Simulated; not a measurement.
What is wrong with this input? (LiBi)

Intended: LiBi, PBE, plane waves and PAW. The input:

```yaml
crystal:
  lattice:
    - [3.32059003, 0.0, 0.0]
    - [0.0, 3.32059003, 0.0]
    - [0.0, 0.0, 4.31978816]
  atoms:
    - { symbol: Li, position: [0.5, 0.5, 0.5] }
    - { symbol: Bi, position: [0.0, 0.0, 0.0] }
basis:
  ecutwfc: 420
kpoints:
  mp_grid: { grid: [12, 12, 10] }
hamiltonian:
  xc: pbe
  hubbard: { sites: [{ species: Li, l: f, u_eff: 4.0 }] }
scf:
  occupations: { method: gaussian, width: 0.1 }
output:
  forces: true
  stress: true
  eigenvalues: true
```

The program printed:

```text
Error: inconsistent input (hamiltonian.hubbard.sites[].l, hamiltonian.hubbard.sites[].shell): the file of Li doesn't list 4f, and it can't be added: PBE doesn't bind the shell 4f of the free atom, whose level lies at +0.99 eV. Type an atom or ion with it (hamiltonian.pseudopotentials.projection_atoms), take another file or name another shell
```

Problem. Which fault does the input hold?
A. Too few SCF iterations allowed
B. A Hubbard U on a shell that the atom lacks
C. An SCF threshold too tight for the iterations allowed
D. An unconverged density accepted at the iteration limit
E. Spin-orbit coupling without non-collinear spin

Solution. B. The term needs an orbital to project on. The cure is the entry removed.

The change to the input:

```diff
 hamiltonian:
-  hubbard: { sites: [{ species: Li, l: f, u_eff: 4.0 }] }
```

Result of the mended run: a pressure of 0.63 GPa, no gap.